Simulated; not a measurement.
## What is wrong with this input? (NiO₂)

The input below was meant for crystalline NiO₂, with PBEsol, plane waves and PAW.

```yaml
crystal:
  lattice:
    - [2.4377, -1.40705, 0.0]
    - [2.4377, 1.40705, 0.0]
    - [-1.60732, 0.0, 4.52531]
  atoms:
    - { symbol: Ni, position: [0.0, 0.0, 0.0] }
    - { symbol: O, position: [0.738, 0.738, 0.231] }
    - { symbol: O, position: [0.262, 0.262, 0.769] }
basis:
  ecutwfc: 420
kpoints:
  mp_grid: { grid: [12, 12, 6] }
hamiltonian:
  xc: pbesol
  functional: pbe
scf:
  occupations: { method: gaussian, width: 0.02 }
output:
  forces: true
  stress: true
  eigenvalues: true
```

Command:

```bash
dft run input.yaml --threads 1 --pin off --max-ram 2560MiB --backend cpu --events-out ev --progress --plain --runs-dir out
```

From the log:

```text
Error: YAML parse error: error: line 16 column 3: unknown field `functional`, expected one of xc, dispersion, noncollinear_xc, pseudopotentials, hubbard, deformation_potential_offset, integrals
  --> <input>:16:3
   |
14 | hamiltonian:
15 |   xc: pbesol
16 |   functional: pbe
   |   ^ unknown field `functional`, expected one of xc, dispersion, noncollinear_xc, pseudopotentials, hubbard, deformation_potential_offset, integrals
17 | scf:
18 |   occupations: { method: gaussian, width: 0.02 }
   |
```

**Question.** Why did this happen?

**Answer.** The fault is a key that the program doesn't know. The parser takes only the keys that it knows. The cure is the key removed, its setting being given under the right name.

Mended input, as a difference:

```diff
 hamiltonian:
-  functional: pbe
```

The mended run converges, with a pressure of -17.37 GPa, a largest force of 2.117 eV/Å, a gap on the mesh of 0.68 eV.

Time of the mended run: 11 s on 1 thread of Oxide Virtual Turin-like Processor (Zen 5), with other jobs on the host, peak memory 0.45 GiB.